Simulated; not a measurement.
TiPd2 under changes of volume

One of the cells (15.687 Å³/atom); the others are scaled copies at fixed shape and fractional positions:

```
Pd Ti
1.0
    -1.63740    1.63740    4.38823
     1.63740   -1.63740    4.38823
     1.63740    1.63740   -4.38823
Pd Ti
2 1
Direct
  0.34314 0.34314 0.00000
  0.65687 0.65687 0.00000
  0.00000 0.00000 0.00000
```

The cell comes from a database or a generator and needn't be the stable form of this composition.

| Quantity | Value |
| --- | --- |
| Program | unnamed code |
| Functional | r2SCAN |
| Potentials or basis | built-in PAW |
| Cutoff | 500 eV (not typed: the program's choice for these potentials) |
| k mesh | 11 × 11 × 11 |
| Occupations | fermi-dirac, width 0.05 eV |
| Spin | no spin polarisation |

| volume (Å³/atom) | energy over the lowest point (meV/atom) | pressure (GPa) | largest force (eV/Å) |
| --- | --- | --- | --- |
| 14.746 | 8.40 | 6.3 | 0.125 |
| 15.059 | 0.35 | 2.1 | 0.058 |
| 15.373 | 0.00 | -1.6 | 0.005 |
| 15.687 | 6.48 | -4.9 | 0.064 |
| 16.001 | 19.03 | -7.8 | 0.120 |
| 16.314 | ? | ? | ? |
| 16.628 | 59.59 | -12.7 | 0.222 |

Task: What does the run at 16.314 Å³/atom give?

Result: Energy over the lowest point 36.93 meV/atom; pressure -10.4 GPa; largest force 0.172 eV/Å.

Worked out: A Birch-Murnaghan fit of order 3 (a polynomial in V^(-2/3)) to the other rows has its minimum at 15.23 Å³/atom with B0 = V·E''(V) = 179 GPa and B' = 4.8 at fixed shape and positions, which overstates the stiffness. It gives 36.90 meV/atom at 16.314 Å³/atom, against the run's 36.93, and -dE/dV = -10.4 GPa, against -10.4.

Energies are extrapolated to zero smearing.

Caveats: the PAW data sets come from PBE, with cores solved anew for the run's functional, which leaves a small shift of forces and pressure.

Time and hardware: 7 timed runs behind this (r2SCAN single point; inputs of 3 atoms) took 7.5 to 13 s of wall time each (median 12 s), on 2 threads of AMD EPYC 7R43 (Zen 3). Launch command: `dft run input.yaml --threads 2 --pin off --max-ram 5632MiB --backend cpu --events-out ev --progress --plain --runs-dir out`. The hosts were shared with other jobs. The program was a development build.
